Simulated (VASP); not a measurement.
Runs of VASP 6.6.1 on Li2Se. The structure is cubic, space group Fm-3m (No. 225). Conventional cell: a = 6.005 Å, b = 6.005 Å, c = 6.005 Å, α = 90.00°, β = 90.00°, γ = 90.00°. Around Se (site symmetry m-3m) lie 8 Li at 2.60 Å. Li (site symmetry -43m) has 4 Se at 2.60 Å as nearest neighbours. 

```tsv
task	level	potentials or basis	cell	k mesh	cutoff (eV)	smearing	grid for exact exchange (PRECFOCK)	exchange at q = 0	screening parameter	mesh quality	gap on the mesh (eV)	pressure (GPa)
single point	PBE	VASP PAW PBE potentials, release 64 (Se, Li_sv)	as given	8 × 8 × 8	520	gaussian 0.012 eV	-	-	-	not flagged	2.97	-
band structure	AM05	VASP PAW PBE potentials, release 64 (Se, Li_sv)	as given	8 × 8 × 8	520	fermi-dirac 0.05 eV	-	-	-	not flagged	2.95	-
band structure	r2SCANh	VASP PAW PBE potentials, release 64 (Se, Li_sv)	as given	4 × 4 × 4	520	fermi-dirac 0.05 eV	Fast	truncated	-	coarse	4.00	-
band structure	revPBE	VASP PAW PBE potentials, release 64 (Se, Li_sv)	as given	8 × 8 × 8	520	fermi-dirac 0.05 eV	-	-	-	not flagged	(a)	-
atomic charges	HSE06+D4	VASP PAW PBE potentials, release 54 (Se, Li_sv)	as given	4 × 4 × 4	520	tetrahedron	Normal	-	0.2 1/A	coarse	3.85	-
relaxation of cell and atoms	BLYP+D3	VASP PAW PBE potentials, release 64 (Se, Li_sv)	relaxed	8 × 8 × 8	600	fermi-dirac 0.05 eV	-	-	-	not flagged	(b)	0.0
band structure	PBE	VASP PAW PBE potentials, release 64 (Se, Li)	as given	8 × 8 × 8	500	fermi-dirac 0.05 eV	-	-	-	not flagged	2.98	0.2
band structure	PBE	VASP PAW PBE potentials, release 64 (Se, Li_sv)	as given	8 × 8 × 8	520	fermi-dirac 0.05 eV	-	-	-	not flagged	2.97	-
```

Alike in all rows: no spin polarisation.

**Question.** Fill in the values left out.

**Answer.** (a) 3.08; (b) 3.16.

Caveats: some runs use coarse meshes; the cutoff is under 1.25 times the usual one of these potentials, so pressure, stress and relaxed cells hold a basis-set (Pulay) error (some runs); the PAW data sets were made with another functional, which shifts forces and pressure a little (some runs).

A k mesh can miss the band edges, and the runs leave out spin-orbit coupling on Se.

Not every run made on this cell is shown here.

Timing: 8 timed runs behind this (inputs of 3 atoms) needed 28 s to 16 min of wall time each (median 62 s), on one MPI rank of various AMD EPYC and Intel Xeon processors. Of these: PBE single point, 28 s; AM05 band structure, 30 s; revPBE band structure, 48 s; BLYP+D3 cell relaxation, 65 s; PBE band structure (2 runs), 60 to 85 s each; r2SCANh band structure, 16 min. Launch command: `mpirun -np 1 vasp_std > vasp.out`. The times give a sense of scale, and aren't a controlled comparison. The hosts were shared, so the times are rough.
